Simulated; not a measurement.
## What strain does to LuCuTe2 (P-3m1)

A 4-atom cell of LuCuTe2 (P-3m1) from a materials database, relaxed with r2SCAN in a plane-wave code. It is trigonal, P-3m1 (No. 164); a = 4.193 Å, c = 6.633 Å in the conventional setting, 25.25 Å³ an atom. Around Lu lie 6 Te at 3.01 Å; around Cu lie 6 Te at 2.86 Å; around Te lie 3 Cu at 2.86 Å and 3 Lu at 3.01 Å.

The axes x, y and z are those of this cell:
```
Lu Cu Te
1.0
     4.19328    0.00000    0.00000
    -2.09664    3.63149    0.00000
     0.00000    0.00000    6.63306
Lu Cu Te
1 1 2
Direct
  0.00000 0.00000 0.00000
  0.00000 0.00000 0.50000
  0.33333 0.66667 0.27078
  0.66667 0.33333 0.72922
```

Unstrained: With r2SCAN the valence top lies at A and the conduction bottom at k = (0, -0.495, 0.393), 0.535 eV higher; the smallest vertical gap, at L, is 1.066 eV. HSE06 gives an indirect gap of 1.010 eV, from A to k = (0, -0.495, 0.393); the least direct gap is 1.695 eV at L. Meshes: r2SCAN 12×12×4, HSE06 6×6×4. Strains are changes of length per length. After each strain the atoms were relaxed again with r2SCAN within the symmetry that the strain leaves, so tilts or polar shifts that break it weren't tested; points keep the names that they have in the unstrained zone. Spin-unpolarised throughout; all numbers are computed.

Changes of the least gap in eV (an overlap counts as a negative gap):
```json
{"strain": "uniaxial +1.92 % along z", "volume change (%)": "+1.9", "space group": "P-3m1", "r2SCAN": "-0.014", "HSE06": "-0.017", "energy rise, r2SCAN (meV/atom)": "3.1"}
{"strain": "uniaxial +4.57 % along x", "volume change (%)": "+4.6", "space group": "C2/m", "r2SCAN": "+0.001", "HSE06": "–", "energy rise, r2SCAN (meV/atom)": "15.1"}
{"strain": "epitaxial -0.72 % in the xy plane, free normal strain +0.52 %", "volume change (%)": "-0.9", "space group": "P-3m1", "r2SCAN": "-0.079", "HSE06": "-0.089", "energy rise, r2SCAN (meV/atom)": "0.6"}
```

Uniaxial +1.92 % along z, other directions held. HSE06: the gap goes from 1.010 to 0.993 eV (-0.017 eV); the edges go from A → (0, -0.495, 0.393) to A → (0, -1/2, 0.404). Stress change with r2SCAN, compression positive: xx -0.69, yy -0.69, zz -2.00 GPa.

Uniaxial +4.57 % along x, other directions held. r2SCAN: the gap goes from 0.535 to 0.536 eV (+0.001 eV); the edges go from A → (0, -0.495, 0.393) to A → (0, 0.422, -0.299). Stress change with r2SCAN, compression positive: xx -3.72, yy -1.52, zz -1.57, yz +0.86 GPa.

Epitaxial -0.72 % in the xy plane, free normal strain +0.52 %. HSE06: the gap goes from 1.010 to 0.921 eV (-0.089 eV); the edges go from A → (0, -0.495, 0.393) to A → (0, 0.495, 0.438). Stress change with r2SCAN, compression positive: xx +0.77, yy +0.77, zz 0.00 GPa.

Spin-orbit coupling is left out, which matters wherever the heavy atoms make up the band edges.

Where an edge lies off the special points, it is a point of the mesh or the k point where a search put PBE's edge or least direct gap, reused for the other functionals, whose own edges may lie a little apart.

Coordinates of k points refer to the reciprocal vectors of the primitive cell of the runs.

The meshes of the hybrids are coarse, so their gaps aren't converged to the digits shown.

Wall time of the runs with 4 atoms in the input: r2SCAN single point (4 runs), 30 to 72 s each; HSE06 single point (3 runs), 4.7 to 4.9 min each. They ran on 4 threads of Arm Neoverse N1. Launch command: `dft run input.yaml --threads 4 --pin off --max-ram 4608MiB --backend cpu --events-out ev --progress --plain --runs-dir out`. The times give a sense of scale, and aren't a controlled comparison. The hosts were shared, and the program was a development build.
